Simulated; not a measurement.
The system is GdSe.

```
Gd Se
1.0
     0.00000    2.88550    2.88550
     2.88550    0.00000    2.88550
     2.88550    2.88550    0.00000
Gd Se
1 1
Direct
  0.00000 0.00000 0.00000
  0.50000 0.50000 0.50000
```

Base run:

| Quantity | Value |
| --- | --- |
| Program | unnamed code |
| Functional | PBE |
| Potentials or basis | built-in PAW |
| Cutoff | 420 eV (not typed: the program's choice for these potentials) |
| k mesh | 8 × 8 × 8 |
| Occupations | fermi-dirac, width 0.05 eV |
| Spin | no spin polarisation |

Its results: band gap on the k mesh none (metal or under the smearing width); pressure 2.9 GPa.

Task: The run is repeated on the same cell with these changes: spin from no spin polarisation to collinear spin, ferromagnetic start. What comes out?

Result: Band gap on the k mesh none (metal or under the smearing width); pressure 3.3 GPa; net moment 6.75 μB per cell; site moments Gd +6.75; Se -0.03 μB.

Caveats: without U or exact exchange the f levels are misplaced, which can close gaps and shift moments and volumes; spin-orbit coupling is left out, which moves the levels of the heavy elements (some runs); a cell with one magnetic atom can't hold antiferromagnetic order, which such compounds often take (some runs).

Of two timed runs behind this (PBE single point; inputs of 2 atoms), the shorter needed 1.4 s of wall time and the longer 4 s, on 2 threads of Arm Neoverse V1. Launch command: `dft run input.yaml --threads 2 --pin off --max-ram 5632MiB --backend cpu --events-out ev --progress --plain --runs-dir out`. The hosts were shared, and the program was a development build.
